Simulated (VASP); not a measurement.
Runs of VASP 6.6.1 on KFeF3. The structure is cubic, space group Pm-3m (No. 221). The conventional cell has a = 4.120 Å, b = 4.120 Å, c = 4.120 Å, α = 90.00°, β = 90.00°, γ = 90.00°. Fe (site symmetry m-3m) has 6 F at 2.06 Å as nearest neighbours. K (site symmetry m-3m) has 12 F at 2.91 Å as nearest neighbours. F (site symmetry 4/mmm) is surrounded by 2 Fe at 2.06 Å. 

```tsv
level	potentials or basis	gap on the mesh (eV)	pressure (GPa)	moment (μB)	relaxed volume (Å³/atom)
RPBE	VASP PAW PBE potentials, release 64 (Fe, K_sv, F)	none	0.0	4.00	15.27
revPBE	VASP PAW PBE potentials, release 64 (Fe, K_sv, F)	none	0.0	4.00	(c)
SCAN	VASP PAW PBE potentials, release 64 (Fe, K_sv, F)	none	0.0	4.00	(a)
optB88-vdW	VASP PAW PBE potentials, release 64 (Fe, K_sv, F)	none	0.0	4.00	13.92
r2SCAN	VASP PAW PBE potentials, release 64 (Fe, K_sv, F)	none	0.0	4.00	13.66
PW91	VASP PAW PBE potentials, release 64 (Fe, K_sv, F)	none	0.0	4.00	14.31
rev-vdW-DF2	VASP PAW PBE potentials, release 64 (Fe, K_sv, F)	none	0.0	4.00	13.90
vdW-DF-cx	VASP PAW PBE potentials, release 64 (Fe, K_sv, F)	none	-0.1	4.00	(b)
PBEsol	VASP PAW PBE potentials, release 64 (Fe, K_sv, F)	none	0.0	4.00	13.61
AM05	VASP PAW PBE potentials, release 64 (Fe, K_sv, F)	none	-0.1	4.00	13.86
BLYP	VASP PAW PBE potentials, release 64 (Fe, K_sv, F)	none	0.0	4.00	14.78
LDA	VASP PAW LDA potentials, release 64 (Fe, K_sv, F)	none	-0.1	4.00	12.84
```

Alike in all rows: task relaxation of cell and atoms; spin collinear, ferromagnetic start; cell relaxed; k mesh 5 × 5 × 5; cutoff (eV) 600; smearing fermi-dirac 0.05 eV.

Question: Fill in the values left out.

Answer: (a) 13.50; (b) 13.84; (c) 15.06.

Caveats: a cell with one magnetic atom can't hold antiferromagnetic order, which such compounds often take; semilocal functionals often make such compounds metallic where correlation or magnetic order opens a gap, which also shifts bond lengths; the PAW data sets were made with another functional, which shifts forces and pressure a little (some runs).

A gap of «none» marks a metal or a gap under the smearing width.

Runs at the PBE level aren't shown here.

Cost: 12 timed runs behind this (inputs of 5 atoms) needed 67 s to 3.3 min of wall time each (median 2.3 min), on one MPI rank of Intel Xeon 6975P-C (Granite Rapids). Among them: LDA cell relaxation, 67 s; PBEsol cell relaxation, 75 s; RPBE cell relaxation, 92 s; rev-vdW-DF2 cell relaxation, 2.5 min; SCAN cell relaxation, 2.7 min; vdW-DF-cx cell relaxation, 3.3 min. Launch command: `mpirun -np 1 vasp_std > vasp.out`. The times give a sense of scale, and aren't a controlled comparison. The hosts were shared, so the times are rough.
